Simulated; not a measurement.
# Zr2AlC: further runs on the relaxed cell

The task here is to estimate one member of a computed series from the others.

Method: DFT PBE, scalar-relativistic, plane waves, PAW.

1 further run of the same task is left out (set aside as unsound or not needed).

### The structure to begin with

Symmetry: P6_3/mmc, No. 194, hexagonal system. Conventional cell: a = 3.320 Å, b = 3.320 Å, c = 14.612 Å, α = 90.00°, β = 90.00°, γ = 120.00°. Zr (site symmetry 3m) is surrounded by 3 C at 2.30 Å. Al (site symmetry -6m2) has 6 Zr at 3.06 Å and 6 Al at 3.32 Å as nearest neighbours. C (site symmetry -3m) is surrounded by 6 Zr at 2.30 Å.

Coordinates:

```cif
data_structure
_symmetry_space_group_name_H-M 'P6_3/mmc'
_symmetry_Int_Tables_number 194
_cell_length_a 3.3202
_cell_length_b 3.3202
_cell_length_c 14.6119
_cell_angle_alpha 90.000
_cell_angle_beta 90.000
_cell_angle_gamma 120.000
_cell_volume 139.50
loop_
_atom_site_label
_atom_site_type_symbol
_atom_site_symmetry_multiplicity
_atom_site_Wyckoff_symbol
_atom_site_fract_x
_atom_site_fract_y
_atom_site_fract_z
_atom_site_occupancy
Zr1 Zr 4 f 0.33333 0.66667 0.08639 1
Al1 Al 2 d 0.33333 0.66667 0.75000 1
C1 C 2 a 0.00000 0.00000 0.00000 1
```

It goes back to an entry of the Materials Project, which need not be the stable form.

This cell was relaxed beforehand with the same method: volume 17.44 Å³/atom, gap on the mesh none (metal).

The first run:

The input, input.yaml:

```yaml
crystal:
  lattice:
    - [3.3202441376, 0.0, 0.0]
    - [-1.6601220688, 2.8754157699, 0.0]
    - [0.0, 0.0, 14.6119312173]
  atoms:
    - { symbol: Zr, position: [0.3333333333, 0.6666666667, 0.0863865773] }
    - { symbol: Zr, position: [0.6666666667, 0.3333333333, 0.5863865773] }
    - { symbol: Zr, position: [0.6666666667, 0.3333333333, 0.9136134227] }
    - { symbol: Zr, position: [0.3333333333, 0.6666666667, 0.4136134227] }
    - { symbol: Al, position: [0.3333333333, 0.6666666667, 0.75] }
    - { symbol: Al, position: [0.6666666667, 0.3333333333, 0.25] }
    - { symbol: C, position: [0.0, 0.0, 0.0] }
    - { symbol: C, position: [0.0, 0.0, 0.5] }
basis:
  ecutwfc: 420
kpoints:
  mp_grid: { grid: [12, 12, 4] }
hamiltonian:
  xc: pbesol
scf:
  occupations: { method: gaussian, width: 0.1 }
output:
  forces: true
  stress: true
  eigenvalues: true
relax:
  adjacent_minimum: "off"
  f_tol: 0.005
  max_steps: 50
  cell: { stress_tol: 0.05 }
```

Run with:

```sh
$ dft run input.yaml --threads 2 --pin off --max-ram 5120MiB --backend cpu --events-out ev --progress --plain --runs-dir out
```

Steps of the session up to this table: Relaxing with PBEsol; The cell under PBE+D3(BJ); Relaxing with LDA; Relaxing with r2SCAN.

One table of the session follows, with a row left open; its other results are not shown here.

It belongs to the step «Relaxed cells side by side». 

| functional | a (Å) | b (Å) | c (Å) | volume (Å³/atom) |
| --- | --- | --- | --- | --- |
| PBE | 3.320 | 3.320 | 14.612 | 17.44 |
| PBEsol | ? | ? | ? | ? |
| PBE+D3(BJ) | 3.289 | 3.289 | 14.454 | 16.93 |
| LDA | 3.270 | 3.270 | 14.406 | 16.68 |
| r2SCAN | 3.318 | 3.318 | 14.594 | 17.40 |

Q: Estimate the row for PBEsol from the others.

The run gave: a (Å): 3.290; b (Å): 3.290; c (Å): 14.518; volume (Å³/atom): 17.01. In the column «a (Å)» it lies between PBE+D3(BJ) (3.289) and r2SCAN (3.318).

Wall time of the runs with 8 atoms in the input, where recorded: PBE cell relaxation, 37 s; PBE+D3(BJ) cell relaxation, 46 s; PBEsol cell relaxation, 47 s; LDA cell relaxation, 50 s; r2SCAN cell relaxation, 61 s. They ran on 2 threads of Intel Xeon Platinum 8488C (Sapphire Rapids). This isn't a like-for-like benchmark. The hosts were shared, and the program was a development build.
